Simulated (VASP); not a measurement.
# CdAu3: single point with PBE

Crystal: CdAu3.

```xyz
4
Lattice="-2.0997 2.0997 4.1081 2.0997 -2.0997 4.1081 2.0997 2.0997 -4.1081" Properties=species:S:1:pos:R:3 pbc="T T T"
Cd    0.0000    0.0000    0.0000
Au    0.0000    2.0997    2.0540
Au    2.0997    0.0000    2.0540
Au    0.0000    0.0000    4.1081
```

The cell comes from a database or a generator and needn't be the stable form of this composition.

| Property | Result |
| --- | --- |
| Program | VASP 6.6.1 |
| Task | single point |
| Functional | PBE |
| Potentials or basis | VASP PAW PBE potentials, release 64 (Cd, Au) |
| Cutoff | 520 eV |
| k mesh | 6 × 6 × 6 |
| Occupations | gaussian, width 0.1 eV |
| Spin | no spin polarisation |
| Dipole correction | no |
| Further INCAR settings | ALGO = Normal; EDIFF = 1e-07; NBANDS = 30 |

| Quantity | Value |
| --- | --- |
| Pressure | 3.2 GPa |
| Band gap on the k mesh | none (metal or under the smearing width) |

Stress tensor (GPa, compression positive):
```
3.51 0.00 0.00
0.00 3.51 0.00
0.00 0.00 2.56
```

Levels at points of the mesh, in eV from the Fermi level:
| k point | band 18 | band 19 | band 20 | band 21 | band 22 | band 23 | band 24 | band 25 | band 26 | band 27 |
| --- | --- | --- | --- | --- | --- | --- | --- | --- | --- | --- |
| (0.00, 0.00, 0.00) | -2.89 | -2.85 | -2.85 | -2.17 | 0.56 | 3.43 | 3.75 | 4.88 | 4.94 | 4.94 |
| (0.50, 0.00, 0.00) | -3.64 | -3.64 | -3.59 | -2.67 | -2.33 | 0.82 | 1.38 | 5.56 | 5.66 | 5.87 |
| (0.50, 0.50, 0.00) | -3.13 | -2.76 | -2.60 | -2.13 | -1.66 | -1.37 | -1.00 | 1.57 | 2.07 | 7.54 |
| (0.50, 0.50, 0.50) | -3.03 | -2.59 | -2.55 | -2.55 | -2.17 | 0.20 | 0.20 | 4.03 | 4.54 | 8.76 |

Run time: 50 s on 1 thread of Intel(R) Xeon(R) Platinum 8559C (Emerald Rapids), with other jobs on the host, peak memory 0.26 GiB.

Spin-orbit coupling is left out, which matters for the levels of Au.
